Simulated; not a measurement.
Method: DFT PBE+D3(BJ), scalar-relativistic, plane waves, PAW. Settings: cutoff 420 eV, Γ-centred meshes spaced at most about 0.3 Å⁻¹, and about 0.25 Å⁻¹ or finer for metals (2π included), Gaussian smearing. No spin polarisation.

Temperature and zero-point effects are left out.

**Question.** Which of these relaxed structures of SiSe2 is the lowest in energy?
A.

```
Si Se
1.0
     3.55929    0.00000    0.00000
     0.00000    3.55929    0.00000
     0.00000    0.00000   11.35880
Si Se
2 4
Direct
  0.50000 0.50000 0.00000
  0.00000 0.00000 0.50000
  0.00000 0.50000 0.87038
  0.50000 0.00000 0.12962
  0.50000 0.00000 0.62962
  0.00000 0.50000 0.37038
```

B.

```
Si Se
1.0
    -2.92129    4.76099    2.91797
     2.92129   -4.76099    2.91797
     2.92129    4.76099   -2.91797
Si Se
2 4
Cartesian
  0.0000 0.0000 4.3769
  0.0000 0.0000 1.4590
  1.3023 1.2013 0.0000
  1.6190 3.5597 2.9180
  1.3023 -1.2013 2.9180
  1.6190 5.9623 0.0000
```

C.

```
Si Se
1.0
     3.45872    0.00000    0.00000
    -1.72936    2.99534    0.00000
     0.00000    0.00000   11.47489
Si Se
2 4
Cartesian
  1.7294 0.9984 8.6062
  0.0000 1.9969 2.8687
  0.0000 1.9969 7.0307
  0.0000 1.9969 10.1817
  1.7294 0.9984 1.2932
  1.7294 0.9984 4.4442
```

**Answer.** B. The next of these, A, lies 30 meV/atom higher. Forms: B Ibam; A P4_2/nmc; C 2H molybdenite type, P6_3/mmc. Counting Se atoms around Si (those within 1.25 times the shortest such distance or 1.15 times the sum of covalent radii): B has Si 4; A has Si 4; C has Si 6. Origin: A and C, invented; B, reached from a Materials Project cell. Shaken at random and relaxed again, A came back.

Cells without such a test can be saddle points. Some candidate types were left out of the draw beforehand, so a known form may be missing.
